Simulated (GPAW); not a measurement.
The system is BeSe.

```
Se Be
1.0
     0.00000    2.53500    2.53500
     2.53500    0.00000    2.53500
     2.53500    2.53500    0.00000
Se Be
1 1
Cartesian
  3.8025 3.8025 3.8025
  0.0000 0.0000 0.0000
```

Base run:

```yaml
Program: GPAW 26.7.0
Functional: LDA
Potentials_or_basis: the program's PAW data sets (release 1.2.1) made for this functional
Cutoff: 600 eV
Basis: pw
k_mesh: 7 × 7 × 7
Occupations: fermi-dirac, width 0.05 eV
Spin: no spin polarisation
```

Its results: band gap on the k mesh 2.52 eV, indirect (least direct gap 4.49 eV); pressure 1.1 GPa.

Q: The run is repeated on the same cell with these changes: cutoff from 600 eV to 800 eV; k mesh from 7 × 7 × 7 to 9 × 9 × 9. What comes out?

A: Band gap on the k mesh 2.47 eV, indirect (least direct gap 4.49 eV); pressure 1.1 GPa.

Caveats: the cutoff is short for stress and forces, so pressures can be off by a GPa or more (some runs); an odd mesh through Γ misses points on the zone boundary, where band edges often lie (some runs); the mesh misses the band edges, which the band path finds closer together (some runs).

Wall time of the runs with 2 atoms in the input: LDA single point, 6.5 s; LDA band structure, 29 s. They ran on one thread of Arm Neoverse V1. The times give a sense of scale, and aren't a controlled comparison. The hosts were shared with other jobs.
